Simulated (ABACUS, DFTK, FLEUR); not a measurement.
**8 crystals, 3 set-ups of PBEsol: the equilibrium volume**

The same calculation (PBEsol, Γ-centred k mesh with a spacing near 0.25 Å⁻¹, Fermi-Dirac smearing of 0.05 eV, no spin-orbit coupling) was run on each cell with:

- A: ABACUS, PseudoDojo NC SR 0.4.1 PBEsol standard, cutoffs 966 to 1510 eV
- B: DFTK, dojo.nc.sr.pbesol.v0_4_1.standard.upf (PBEsol), cutoffs 952 to 1497 eV
- C: FLEUR, all-electron

Volumes are energy minima over scaled cells at fixed shape and fractions. Among the elements in a form other than the usual one at room conditions: Sn. Spin polarisation and spin-orbit coupling are off unless named.

| crystal | A (Å³/atom) | B (Å³/atom) | C (Å³/atom) |
| --- | --- | --- | --- |
| KTaO3 (Pm-3m) | 12.582 | 12.583 | 12.662 |
| Ag (Fm-3m) | 16.612 | 16.610 | 16.604 |
| Li2Se (Fm-3m) | 17.509 | 17.510 | 17.504 |
| GaP (F-43m) | 20.121 | 20.122 | 20.104 |
| AuIn2 (Fm-3m) | 23.492 | 23.491 | 23.447 |
| LaSb (Fm-3m) | 33.571 | 33.572 | 33.618 |
| Sn (Fd-3m) | 35.078 | 35.077 | 34.975 |
| TlI (Pm-3m) | 35.416 | 35.409 | 35.430 |

Against the all-electron result, the mean absolute deviation is A 0.18, B 0.18 %. The largest single deviation is -0.63 %, for KTaO3 in A. The figures use the values as printed. The all-electron reference has errors of its own basis, so a deviation may be partly its. Meshes of this size aren't converged for metals, which the comparison doesn't need. The functional is the same throughout, so these differences measure potentials, basis sets and numerical settings.

ABACUS and DFTK lie closer to each other than either does to FLEUR in every row, as expected from two codes sharing one pseudopotential family. What remains against FLEUR therefore comes mostly from the description of the core region or from the all-electron set-up, not from how the plane-wave problem is solved. The shift has no common sign: KTaO3, LaSb and TlI come out smaller than in FLEUR, the other five larger, so no uniform correction would remove it.

KTaO3 stands apart at -0.63 % and contributes the largest share of the mean. Because this perovskite is stiff, such a volume shift implies a much larger error in pressure than it would in a soft crystal such as TlI. Short Ta–O contacts make the volume sensitive to the treatment of Ta semicore states and the compact O 2p shell, a possible source alongside the muffin-tin and local-orbital choices in FLEUR. Close agreement in volume doesn't by itself establish equal accuracy for bulk moduli or band energies.

Wall times, where recorded: PBEsol equation of state in ABACUS (8 runs), 22 s to 2.3 min each on 4 MPI ranks. They ran on various AMD EPYC and Intel Xeon processors. The times give a sense of scale. The hosts were shared with other jobs, which can slow a run.
